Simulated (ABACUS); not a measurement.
# Cu3N (Pm-3m) in ABACUS: notebook

Runs on Cu3N. Level: PBEsol. Tasks: equation of state.

All numbers are computed with ABACUS 3.10.1; they aren't measurements. Logs are shortened: lines on timing, memory, paths and dates and some standing lists are left out, and cuts for length are marked.

## (1) The crystal as given

It takes space group Pm-3m (No. 221, cubic). Conventional cell: a = 3.807 Å, b = 3.807 Å, c = 3.807 Å, α = 90.00°, β = 90.00°, γ = 90.00°. Cu (site symmetry 4/mmm) has 2 N at 1.90 Å as nearest neighbours. N (site symmetry m-3m) has 6 Cu at 1.90 Å as nearest neighbours.

## (2) Equation of state, PBEsol, 12.97 Å³/atom (volume scaled by 0.94)

INPUT reads:

```
INPUT_PARAMETERS
suffix              Cu3N
calculation         scf
basis_type          pw
pseudo_dir          ./
symmetry            1
dft_functional      pbesol
ecutwfc             92
pseudo_rcut         7
nspin               1
nbands              38
ks_solver           dav
smearing_method     fd
smearing_sigma      0.00367493
scf_thr             1e-08
scf_nmax            100
mixing_type         broyden
mixing_beta         0.7
cal_force           1
cal_stress          1
kpar                4
```

STRU reads:

```
ATOMIC_SPECIES
Cu 63.5460 Cu_ONCV_PBE-1.2.upf
N 14.0070 N_ONCV_PBE-1.2.upf

LATTICE_CONSTANT
1.8897261246

LATTICE_VECTORS
3.7292843159 0.0000000000 0.0000000000
0.0000000000 3.7292843159 0.0000000000
0.0000000000 0.0000000000 3.7292843159

ATOMIC_POSITIONS
Cartesian

Cu
0.0
3
0.0000000000 0.0000000000 1.8646421580 1 1 1
0.0000000000 1.8646421580 0.0000000000 1 1 1
1.8646421580 0.0000000000 0.0000000000 1 1 1

N
0.0
1
0.0000000000 0.0000000000 0.0000000000 1 1 1
```

KPT reads:

```
K_POINTS
0
Gamma
5 5 5 0 0 0
```

Potentials or basis: SG15 ONCV 1.2 PBE, plane waves.

Launch:

```sh
$ OMP_NUM_THREADS=1 mpirun -np 4 abacus > log
```

running log:

```text
ABACUS v3.10.1

               Atomic-orbital Based Ab-initio Computation at UStc

 ------------------------------------------------------------------------------------

 READING GENERAL INFORMATION
                           global_out_dir = OUT.Cu3N/
                           global_in_card = INPUT
                               pseudo_dir = ./
                              orbital_dir =
                                    DSIZE = 4
                                    GSIZE = 1

 READING UNITCELL INFORMATION
                                    ntype = 2
                  lattice constant (Bohr) = 1.88973
              lattice constant (Angstrom) = 1

 READING ATOM TYPE 1
                               atom label = Cu
                      L=0, number of zeta = 1
                      L=1, number of zeta = 1
                      L=2, number of zeta = 1
             number of atom for this type = 3

 READING ATOM TYPE 2
                               atom label = N
                      L=0, number of zeta = 1
                      L=1, number of zeta = 1
                      L=2, number of zeta = 1
             number of atom for this type = 1

                        TOTAL ATOM NUMBER = 4
CARTESIAN COORDINATES ( UNIT =       1.889726124600 Bohr ).
    atom                   x                   y                   z     mag                  vx                  vy                  vz
tauc_Cu1            0.0000000000        0.0000000000        1.8646421580  0.0000        0.0000000000        0.0000000000        0.0000000000
tauc_Cu2            0.0000000000        1.8646421580        0.0000000000  0.0000        0.0000000000        0.0000000000        0.0000000000
tauc_Cu3            1.8646421580        0.0000000000        0.0000000000  0.0000        0.0000000000        0.0000000000        0.0000000000
tauc_N1            0.0000000000        0.0000000000        0.0000000000  0.0000        0.0000000000        0.0000000000        0.0000000000

                          Volume (Bohr^3) = 350.004
                             Volume (A^3) = 51.8652

 Lattice vectors: (Cartesian coordinate: in unit of a_0)
             +3.72928                  +0                  +0
                   +0            +3.72928                  +0
                   +0                  +0            +3.72928
 Reciprocal vectors: (Cartesian coordinate: in unit of 2 pi/a_0)
            +0.268148                  -0                  +0
                   -0           +0.268148                  -0
                   +0                  -0           +0.268148
 The esolver type has been set to : ksdft_pw

                PAO radial cut off (Bohr) = 7

 Read in pseudopotential file is Cu_ONCV_PBE-1.2.upf
                     pseudopotential type = NC
          exchange-correlation functional = PBE
                 nonlocal core correction = 0
                        valence electrons = 19
                                     lmax = 2
                           number of zeta = 0
                     number of projectors = 6
                           L of projector = 0
                           L of projector = 0
                           L of projector = 1
                           L of projector = 1
                           L of projector = 2
[... 150 lines left out ...]
 projector 2 L=0
 projector 3 L=1
 projector 4 L=1
 projector 5 L=2
 projector 6 L=2
 N non-local projectors:
 projector 1 L=0
 projector 2 L=0
 projector 3 L=1
 projector 4 L=1
      TOTAL NUMBER OF NONLOCAL PROJECTORS = 62

 Init Non-Local PseudoPotential table :
 Init Non-Local-Pseudopotential done.

                                     npwx = 5198

 -------------------------------------------
 SELF-CONSISTENT
 -------------------------------------------
                                 init_chg = atomic

 PW ALGORITHM --------------- ION=   1  ELEC=   1--------------------------------

 Notice: Threshold on eigenvalues was too large.
 hsover_error=0.62 > DRHO=0.332433
 Origin diag ethr = 0.01
 New diag ethr = 0.000536183

 Density error is 0.334747866324
                          Error Threshold = 0.000536182887156
----------------------------------------------------------
     Energy           Rydberg                 eV
----------------------------------------------------------
 E_KohnSham     -1114.0575460074     -15157.5305255972
 E_Harris       -1105.7890805288     -15045.0322813722
 E_Fermi        0.9129198003         12.4209111014
----------------------------------------------------------
[... 87 lines left out ...]
 Density error is 8.29647433343e-09
                          Error Threshold = 2.09344056073e-10
----------------------------------------------------------
     Energy           Rydberg                 eV
----------------------------------------------------------
 E_KohnSham     -1114.1859311271     -15159.2772947643
 E_KS(sigma->0) -1114.1859311149     -15159.2772945975
 E_Harris       -1114.1843923511     -15159.2563586429
 E_band         -96.3155248544       -1310.4399438799
 E_one_elec     -791.6371046345      -10770.7753712510
 E_Hartree      418.6574027061       5696.1261866830
 E_xc           -108.3209816651      -1473.7825635989
 E_Ewald        -632.8852475091      -8610.8455462638
 E_entropy(-TS) -0.0000000245        -0.0000003336
 E_descf        0.0000000000         0.0000000000
 E_exx          0.0000000000         0.0000000000
 E_Fermi        0.9594734232         13.0543056351
----------------------------------------------------------

 charge density convergence is achieved
 final etot is -15159.277295 eV
 EFERMI = 13.054305635 eV

 STATE ENERGY(eV) AND OCCUPATIONS    NSPIN == 1
 1/3 kpoint (Cartesian) = 0.0000 0.0000 0.0000 (5185 pws)
       1       -100.227      0.0160000
       2       -100.218      0.0160000
       3       -100.218      0.0160000
       4       -57.7195      0.0160000
       5       -57.7195      0.0160000
       6       -57.7195      0.0160000
[... 110 lines left out ...]
      37        21.0734    2.13362e-71
      38        22.4833    1.21009e-83

------------------------------------------------------------------------------------------
 TOTAL-FORCE (eV/Angstrom)
------------------------------------------------------------------------------------------
                       Cu1         0.0000000000         0.0000000000         0.0000000000
                       Cu2         0.0000000000         0.0000000000         0.0000000000
                       Cu3         0.0000000000         0.0000000000         0.0000000000
                        N1         0.0000000000         0.0000000000         0.0000000000
------------------------------------------------------------------------------------------

----------------------------------------------------------------
 TOTAL-STRESS (KBAR)
----------------------------------------------------------------
        42.9580611804         0.0000000000        -0.0000000000
         0.0000000000        42.9580611804        -0.0000000000
        -0.0000000000        -0.0000000000        42.9580611804
----------------------------------------------------------------
 TOTAL-PRESSURE: 42.958061 KBAR

 --------------------------------------------
 !FINAL_ETOT_IS -15159.2772947642588406 eV
 --------------------------------------------
```

It took 50 s on 4 MPI ranks of AMD EPYC, shared host; peak memory 0.48 GiB.

What came out:

```
Free energy            : -15159.2773 eV
Pressure               : 4.3 GPa
Band gap on the k mesh : 1.39 eV, indirect (least direct gap 1.71 eV)
```

Caveat: the potentials were made for another functional, which shifts forces and pressure; an odd mesh through Γ misses points on the zone boundary, where band edges often lie.

## (3) Equation of state, PBEsol, 13.52 Å³/atom (volume scaled by 0.98)

INPUT is that of step 2.

STRU reads:

```
ATOMIC_SPECIES
Cu 63.5460 Cu_ONCV_PBE-1.2.upf
N 14.0070 N_ONCV_PBE-1.2.upf

LATTICE_CONSTANT
1.8897261246

LATTICE_VECTORS
3.7814488946 0.0000000000 0.0000000000
0.0000000000 3.7814488946 0.0000000000
0.0000000000 0.0000000000 3.7814488946

ATOMIC_POSITIONS
Cartesian

Cu
0.0
3
0.0000000000 0.0000000000 1.8907244473 1 1 1
0.0000000000 1.8907244473 0.0000000000 1 1 1
1.8907244473 0.0000000000 0.0000000000 1 1 1

N
0.0
1
0.0000000000 0.0000000000 0.0000000000 1 1 1
```

KPT is that of step 2.

Potentials or basis: SG15 ONCV 1.2 PBE, plane waves.

Launch:

```sh
$ OMP_NUM_THREADS=1 mpirun -np 4 abacus > log
```

Run time: 55 s. Hardware: 4 MPI ranks of AMD EPYC, shared host; peak memory 0.52 GiB.

It converged, with:

| Property | Result |
| --- | --- |
| Free energy | -15159.2949 eV |
| Pressure | -1.6 GPa |
| Band gap on the k mesh | 1.38 eV, indirect (least direct gap 1.75 eV) |

Caveat: the potentials were made for another functional, which shifts forces and pressure; an odd mesh through Γ misses points on the zone boundary, where band edges often lie.

## (4) Equation of state, PBEsol, 14.07 Å³/atom (volume scaled by 1.02)

INPUT is that of step 3.

STRU reads:

```
ATOMIC_SPECIES
Cu 63.5460 Cu_ONCV_PBE-1.2.upf
N 14.0070 N_ONCV_PBE-1.2.upf

LATTICE_CONSTANT
1.8897261246

LATTICE_VECTORS
3.8322126553 0.0000000000 0.0000000000
0.0000000000 3.8322126553 0.0000000000
0.0000000000 0.0000000000 3.8322126553

ATOMIC_POSITIONS
Cartesian

Cu
0.0
3
0.0000000000 0.0000000000 1.9161063276 1 1 1
0.0000000000 1.9161063276 0.0000000000 1 1 1
1.9161063276 0.0000000000 0.0000000000 1 1 1

N
0.0
1
0.0000000000 0.0000000000 0.0000000000 1 1 1
```

KPT is that of step 3.

Launch:

```sh
$ OMP_NUM_THREADS=1 mpirun -np 4 abacus > log
```

It took 76 s on 4 MPI ranks of AMD EPYC, shared host; peak memory 0.52 GiB.

Results (log left out):

```
Free energy            : -15159.2408 eV
Pressure               : -6.2 GPa
Band gap on the k mesh : 1.23 eV, indirect (least direct gap 1.79 eV)
```

Caveat: the potentials were made for another functional, which shifts forces and pressure; an odd mesh through Γ misses points on the zone boundary, where band edges often lie.

## (5) Equation of state, PBEsol, 14.62 Å³/atom (volume scaled by 1.06)

INPUT is that of step 4.

STRU reads:

```
ATOMIC_SPECIES
Cu 63.5460 Cu_ONCV_PBE-1.2.upf
N 14.0070 N_ONCV_PBE-1.2.upf

LATTICE_CONSTANT
1.8897261246

LATTICE_VECTORS
3.8816660150 0.0000000000 0.0000000000
0.0000000000 3.8816660150 0.0000000000
0.0000000000 0.0000000000 3.8816660150

ATOMIC_POSITIONS
Cartesian

Cu
0.0
3
0.0000000000 0.0000000000 1.9408330075 1 1 1
0.0000000000 1.9408330075 0.0000000000 1 1 1
1.9408330075 0.0000000000 0.0000000000 1 1 1

N
0.0
1
0.0000000000 0.0000000000 0.0000000000 1 1 1
```

KPT is that of step 4.

Launch:

```sh
$ OMP_NUM_THREADS=1 mpirun -np 4 abacus > log
```

It took 62 s on 4 MPI ranks of AMD EPYC, shared host; peak memory 0.52 GiB.

The run converged. Its results:

```yaml
Free_energy: -15159.1301 eV
Pressure: -9.8 GPa
Band_gap_on_the_k_mesh: 1.10 eV, indirect (least direct gap 1.82 eV)
```

Caveat: the potentials were made for another functional, which shifts forces and pressure; an odd mesh through Γ misses points on the zone boundary, where band edges often lie.

## (6) Equation of state, PBEsol

Potentials or basis: SG15 ONCV 1.2 PBE, plane waves.

No new run: the results of the series are fitted here.

Results:

| Quantity | Value |
| --- | --- |
| Equilibrium volume | 13.36 Å³/atom |
| Bulk modulus | 134 GPa |
| Pressure derivative of the bulk modulus | 4.8 (rough: it moves with the points fitted) |

Energy against volume, from the lowest point:
| volume (Å³/atom) | energy (meV/atom) |
| --- | --- |
| 12.966 | 4.41 |
| 13.518 | 0.00 |
| 14.070 | 13.53 |
| 14.622 | 41.20 |

Caveat: the potentials were made for another functional, which shifts forces and pressure; the run has no spin polarisation.
